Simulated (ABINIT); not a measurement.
Crystal: BiO.

```
Bi O
1.0
     1.99990    1.15464    3.12233
    -1.99990    1.15464    3.12233
     0.00000   -2.30928    3.12233
Bi O
1 1
Direct
  0.00727 0.00727 0.00727
  0.26773 0.26773 0.26773
```

The cell comes from a database or a generator and needn't be the stable form of this composition.

Base run:

```yaml
Program: ABINIT 10.8.3 (patched build)
Functional: RPBE
Potentials_or_basis: JTH PAW PBE v2.0
Cutoff: 762 eV
k_mesh: 8 × 8 × 8
Occupations: fermi-dirac, width 0.05 eV
Spin: no spin polarisation
```

Its results: band gap on the k mesh none (metal or under the smearing width); pressure 1.8 GPa.

Task: After a change of settings the same cell gave: band gap on the k mesh none (metal or under the smearing width); pressure 1.3 GPa. Which change was it?
A. functional from RPBE to revPBE
B. functional from RPBE to LDA
C. functional from RPBE to r2SCAN
D. functional from RPBE to PW91

Result: A.

Caveats: the PAW data sets were made with another functional, which shifts forces and pressure a little; spin-orbit coupling is left out, which moves the levels of the heavy elements; an odd number of electrons without spin polarisation forces a metal; a magnetic or distorted state may lie lower.

Time and hardware: 11 timed runs behind this (inputs of 2 atoms) needed 1.7 to 6.7 min of wall time each (median 1.9 min), on one thread of Arm Neoverse V1. Of these: revPBE single point, 1.7 min; SCAN single point, 6.7 min. Launch command: `abinit run.abi > log 2>&1`. The times give a sense of scale, and aren't a controlled comparison. The hosts were shared with other jobs, which can slow a run.
